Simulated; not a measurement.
# LaP (Fm-3m): further runs, part 2 of 2

The steps go on from the part before.

## (4) Elastic constants, PBEsol

Input file input.yaml:

```yaml
crystal:
  lattice:
    - [0.0, 3.0125, 3.0125]
    - [3.0125, 0.0, 3.0125]
    - [3.0125, 3.0125, 0.0]
  atoms:
    - { symbol: La, position: [0.0, 0.0, 0.0] }
    - { symbol: P, position: [0.5, 0.5, 0.5] }
hamiltonian:
  xc: pbesol
  pseudopotentials: { kind: paw }
kpoints:
  mp_grid: { grid: [6, 6, 6] }
scf:
  occupations: { method: fermi_dirac, width: 0.05 }
output:
  forces: true
  stress: true
elastic:
  mode: relaxed_ion
  stencil: two_point
```

Potentials or basis: built-in PAW.

Command:

```console
$ dft run input.yaml --threads 2 --pin off --max-ram 5632MiB --backend cpu --events-out ev --progress --plain --runs-dir out
```

The log of the run:

```text
Warning: RAYON_NUM_THREADS=2 ignored (pool sized by the plan → 2); use --threads N
Engine: dft, x86_64-unknown-linux-gnu
Pseudopotentials: kind: paw
Pseudopotential: La, paw, valence charge 11, recommended cutoff 420 eV (normal), La.paw
Pseudopotential: P, paw, valence charge 5, recommended cutoff 420 eV (normal), P.paw
Functional definition: PBEsol
  exchange = pbesol_x
  correlation = pbesol_c
Crystal: 2 atoms, lattice volume = 54.678 Å³
Basis set: ecut = 420 eV, 1067 PW (Γ), exchange–correlation on 60×60×60 points (8 copies of the dense FFT grid, shifted against one another)
Bands: 12, of which v1, the nominal top of the filled ones, is band 8 counted from 1 (7 counted from 0)
Symmetry: 48 space group operations
Space group: Fm-3m (ITA 225), of the structure as read, at distance tolerance 3.8e-5 Å
k-points: 16 of 216
Non-local potential: La, projectors of the file, l = 0: 3, l = 1: 2, l = 2: 2, l = 3: 3
Non-local potential: P, projectors of the file, l = 0: 2, l = 1: 2, l = 2: 2
PAW form: soft (Blöchl's): semilocal exchange-correlation on the pseudo side does not see the compensation charge
PAW frozen core: La, regenerated for the run's functional, and the local potential with it (the file was generated under x = pbe(κ = 0.804, μ = 0.2195149727645171), c = pbe(β = 0.06672455060314922))
PAW frozen core: P, regenerated for the run's functional, and the local potential with it (the file was generated under x = pbe(κ = 0.804, μ = 0.2195149727645171), c = pbe(β = 0.06672455060314922))
PAW one-centre angular grid: La, 590 points (default); XC on 64 Gauss nodes
PAW one-centre angular grid: P, 110 points (default); XC on 64 Gauss nodes
Initial density: superposition of atomic densities (neutral atoms: chi_scale 0, normalization atom), corrected by the library's trained network
Initial wavefunctions: pseudopotential atomic-orbital guess
Functional: x = pbesol(κ = 0.804, μ = 0.12345679012345678), c = pbesol(β = 0.046)
SCF iter   1: F=—  HF=-6904.422675 eV  |F-HF|=—  |Δ(HF+E_count)|=         —  Δρ=3.22e-3  dr2=1.07e-2  ethr=1.77e-3  ⟨swp⟩=5.0  Hψ=1039  notcnv=0
preconditioner: auto → none  [insulator: Δε(μ)=0.210 eV  Ē_g=10.865 eV  σ=0.050 eV  W_gap=0.78  n_scr=14 (ndim 8)  ℏωp=18.8 eV  f_vac=0.000  D(μ)=0.34/eV (n_scr^D=0)  ε∞_Penn≈4.0]
SCF iter   2: F=—  HF=-6904.419808 eV  |F-HF|=—  |Δ(HF+E_count)|=   2.87e-3  Δρ=1.40e-3  dr2=1.90e-3  ethr=6.66e-5  ⟨swp⟩=2.3  Hψ=468  notcnv=0
SCF iter   3: F=—  HF=-6904.419297 eV  |F-HF|=—  |Δ(HF+E_count)|=   5.11e-4  Δρ=5.81e-4  dr2=1.33e-4  ethr=1.19e-5  ⟨swp⟩=2.1  Hψ=335  notcnv=0
SCF iter   4: F=—  HF=-6904.419308 eV  |F-HF|=—  |Δ(HF+E_count)|=   1.09e-5  Δρ=2.09e-4  dr2=1.18e-5  ethr=8.31e-7  ⟨swp⟩=2.4  Hψ=257  notcnv=0
[... 67 lines left out ...]
  E_vpaw       = -73.163084  (= ΣTr[D̂ρ^β])
  E_aug_tail   = 0.000003  (compensation charges beyond the density's cutoff)
  E_ewald      = -943.159428
  E_core_change = 0.215606  (= ΣΔE_core)
  E_smearing   = -0.002869  (= −TS)
  E_closure    = 0.000000  (closes the sum)
  Σ components = -6904.419308   (vs F -6904.419308, Δ=0.00e0)
--- Forces (eV/Å), atoms counted from 1 ---
  atom   1  La    -0.00000000     0.00000000    -0.00000000
  atom   2  P      0.00000000    -0.00000000     0.00000000
  max |Σ_I F_I| component: 2.93e-30 eV/Å
--- Stress (GPa, compression-positive) ---
       -1.636538       0.000000      -0.000000
        0.000000      -1.636538       0.000000
       -0.000000       0.000000      -1.636538
  P = ⅓ Tr σ = -1.6365 GPa (-16.365 kbar)
--- Band table (eV; the first three rows and the last of 16) ---
  k-point 0: bands = ["-22.8552", "-6.3612", "-6.3612", "-6.3612", "-0.2979", "8.9623", "8.9623", "8.9623", "10.6054", "10.6054", "10.6054", "11.4654"]
  k-point 1: bands = ["-22.8431", "-6.5559", "-6.3744", "-6.3744", "0.0631", "7.8845", "8.2958", "8.2958", "10.6218", "10.9498", "10.9498", "11.7536"]
  k-point 2: bands = ["-22.8185", "-6.9037", "-6.4005", "-6.4005", "0.8069", "6.4172", "7.4882", "7.4882", "10.9570", "11.4712", "11.4712", "11.8698"]
  k-point 15: bands = ["-22.7907", "-6.7960", "-6.6420", "-6.6052", "0.3889", "7.5215", "7.8863", "7.9727", "10.2542", "11.5279", "11.7898", "11.8363"]
--- Elastic constants: 2 strain directions × 2 members + reference (group order 48) ---
  dense FFT box of the reference and of every strained cell: 30×30×30
  strains applied: 11, 23; error gains: componentwise 1.00 (the most a stress slope's error grows in a printed constant), spectral 1.73 (1 for all six strains in a standard setting)
  C = ∂σ_k/∂η_j (tension-positive GPa; Voigt order 11 22 33 23 13 12):
       162.242     26.056     26.056     -0.000     -0.000      0.000
        26.056    162.242     26.056      0.000     -0.000      0.000
        26.056     26.056    162.242      0.000      0.000     -0.000
        -0.000      0.000      0.000     32.754      0.000     -0.000
         0.000     -0.000     -0.000     -0.000     32.754      0.000
         0.000     -0.000      0.000     -0.000     -0.000     32.754
  reference stress σ⁰ (GPa):      1.637      1.637      1.637     -0.000      0.000     -0.000
  C* (energy form; C + prestress term) asymmetry max|C*_kj − C*_jk| = 7.105e-15 GPa — a small one proves nothing (zero by symmetry where the batch's group is 432, −43m or m−3m); a large one is finite-difference/SCF noise where every solve meets its electron count
  moduli (Voigt/Reuss/Hill, GPa): K = 71.45/71.45/71.45   G = 46.89/41.33/44.11   E = 109.75   ν = 0.244
  mechanically stable: yes (min eigenvalue of sym C = 32.75 GPa)
  strain η (Voigt 11):  stress-route row diagonal C_11 = 162.24 GPa, energy-path curvature d²(F+E_count+ΔE)/dδ²/Ω₀ = 162.23 GPa
         δ    σ_11 (GPa)             F (eV)   n_scf  n_hpsi   n_pw
    -2.000e-3       1.3084       -6904.4203175       8    8821   1090   relax 0 steps, max|allowed force component| 2.86e-30 eV/Å
     2.000e-3       1.9574       -6904.4180819       5    7389   1090   relax 0 steps, max|allowed force component| 1.73e-31 eV/Å
  strain η (Voigt 23):  stress-route row diagonal C_44 = 32.75 GPa, energy-path curvature d²(F+E_count+ΔE)/dδ²/Ω₀ = 31.94 GPa
         δ    σ_23 (GPa)             F (eV)   n_scf  n_hpsi   n_pw
    -2.000e-3      -0.0655       -6904.4192876       7   12437   1090   relax 0 steps, max|allowed force component| 6.02e-30 eV/Å
     2.000e-3       0.0655       -6904.4192876       5   11286   1090   relax 0 steps, max|allowed force component| 1.38e-30 eV/Å
```

Wall time 1.9 s (2 threads of AMD EPYC 9R45 (Zen 5), shared host); peak memory 0.41 GiB.

Results:

* Free energy: -6904.4193 eV
* Pressure: -1.6 GPa
* Band gap on the k mesh: none (metal or under the smearing width)
* Elastic constants C11, C12, C44: 162, 26, 33 GPa
* Voigt bulk modulus: 71 GPa

Elastic tensor in Voigt notation (GPa, in the Cartesian axes of the cell as first typed):
```
162  26  26   0   0   0
 26 162  26   0   0   0
 26  26 162   0   0   0
  0   0   0  33   0   0
  0   0   0   0  33   0
  0   0   0   0   0  33
```

Caveat: elastic constants of metals need much finer meshes, so these are rough; the PAW data sets come from PBE, with cores solved anew for the run's functional, which leaves a small shift of forces and pressure. The run has no spin-orbit coupling, so splittings on La are missing.

## (5) Summary

```tsv
task	level	atoms under strain	q mesh	points for each segment of the path	gap on the mesh (eV)	pressure (GPa)
elastic constants	PBE	relaxed	-	-	none	1.1
phonons	PBEsol	-	2 × 2 × 2	8	none	-
elastic constants	PBEsol	relaxed	-	-	none	-1.6
```

Alike in all rows: potentials or basis built-in PAW; no spin polarisation; cell as given; k mesh 6 × 6 × 6; cutoff (eV) 420; smearing fermi-dirac 0.05 eV.

Every run on the cell as given and a fine mesh finds a metal.

Caveats: elastic constants of metals need much finer meshes, so these are rough (some runs); the PAW data sets come from PBE, with cores solved anew for the run's functional, which leaves a small shift of forces and pressure (some runs).

Total energies depend on the potentials used, so only differences within one code and one set of settings carry meaning.
